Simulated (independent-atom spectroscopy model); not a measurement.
k-ratios are calculated against notional pure-element standards by Monte Carlo with 8000 tracks; absorption is included, secondary fluorescence is not, and H to Be give no line.

Question: At 15 keV and take-off angle 52.5° a compound of density 10.13 g/cm³ gives the k-ratios Ta Lα 0.500, As Lα 0.438. It holds only these elements. What is its simplest formula?

Answer: The composition follows by iterating the matrix correction: TaAs₂, with mass fractions Ta 54.7 %, As 45.3 %. The matrix corrections, mass fraction over k-ratio, are Ta 1.09, As 1.03; the escaping fractions of the generated X-rays are Ta 0.98, As 0.69.

Run: 0.60 s of CPU time on 1 thread of Intel(R) Xeon(R) Processor @ 2.60GHz (shared host), peak memory 0.87 GiB. The time includes the standards where they had not yet been cached.
